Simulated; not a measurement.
# LaNiO3 (R-3c): a single-point run

Wanted: a converged single-point run for LaNiO3 (R-3c), and a check of what comes out. The structure is shown as the input types it.

Program: an electronic-structure code. Level of theory: DFT PBE, scalar-relativistic, plane waves, PAW. These are calculated values, not measurements.

1 further run of the same task is left out (it didn't finish).

## Step 1: The starting structure

The structure is trigonal, space group R-3c (No. 167). The conventional cell has a = 5.504 Å, b = 5.504 Å, c = 13.109 Å, α = 90.00°, β = 90.00°, γ = 120.00°. La (site symmetry 32) is surrounded by 9 O at 2.44 to 2.72 Å. Around Ni (site symmetry -3) lie 6 O at 1.95 Å. O (site symmetry 2) is surrounded by 2 Ni at 1.95 Å and 3 La at 2.44 to 2.72 Å.

Coordinates:

```
La Ni O
1.0
     2.75203    1.58888    4.36956
    -2.75203    1.58888    4.36956
     0.00000   -3.17777    4.36956
La Ni O
2 2 6
Direct
  0.25000 0.25000 0.25000
  0.75000 0.75000 0.75000
  0.00000 0.00000 0.00000
  0.50000 0.50000 0.50000
  0.80709 0.69291 0.25000
  0.25000 0.80709 0.69291
  0.69291 0.25000 0.80709
  0.19291 0.30709 0.75000
  0.75000 0.19291 0.30709
  0.30709 0.75000 0.19291
```

## Step 2: The run

Input file input.yaml:

```yaml
crystal:
  lattice:
    - [2.752029362322, 1.588884893171, 4.369560281294]
    - [-2.752029362322, 1.588884893171, 4.369560281294]
    - [0.0, -3.177769786292, 4.369560281312]
  atoms:
    - { symbol: La, position: [0.25, 0.25, 0.25] }
    - { symbol: La, position: [0.75, 0.75, 0.75] }
    - { symbol: Ni, position: [0.0, 0.0, 0.0], spin: 3.0 }
    - { symbol: Ni, position: [0.5, 0.5, 0.5], spin: 3.0 }
    - { symbol: O, position: [0.8070862042, 0.6929137958, 0.25] }
    - { symbol: O, position: [0.25, 0.8070862042, 0.6929137958] }
    - { symbol: O, position: [0.6929137958, 0.25, 0.8070862042] }
    - { symbol: O, position: [0.1929137958, 0.3070862042, 0.75] }
    - { symbol: O, position: [0.75, 0.1929137958, 0.3070862042] }
    - { symbol: O, position: [0.3070862042, 0.75, 0.1929137958] }
basis:
  ecutwfc: 420
  ecutrho_ratio: 4
kpoints:
  mp_grid: { grid: [1, 1, 1] }
hamiltonian:
  xc: pbe
scf:
  occupations: { method: gaussian, width: 0.05 }
  max_iter: 100
output:
  forces: true
  stress: true
magnetization:
  spin_polarized: true
```

On the command line:

```bash
> dft run input.yaml --threads 4 --pin off --max-ram 8192MiB --backend cpu --events-out ev --progress --plain --runs-dir out
```

What happens when this is run?

The program finished normally, with warnings (given moment on shells, stability check not made). It gives a largest force of 2.4 eV/Å, which is large; a structure far from rest gives such values too, whatever the setting.

Look at the input: kpoints.mp_grid.grid is [1, 1, 1]. The zone is sampled at a single point, which suits only large cells or molecules.

Run again and compare: set kpoints.mp_grid.grid to [6, 6, 6].

Run times: of two timed runs behind this (inputs of 10 atoms), the shorter needed 1 s of wall time and the longer 40 s, on 4 threads of Arm Neoverse V2. The hosts were shared, so the times are rough. The program was a development build.
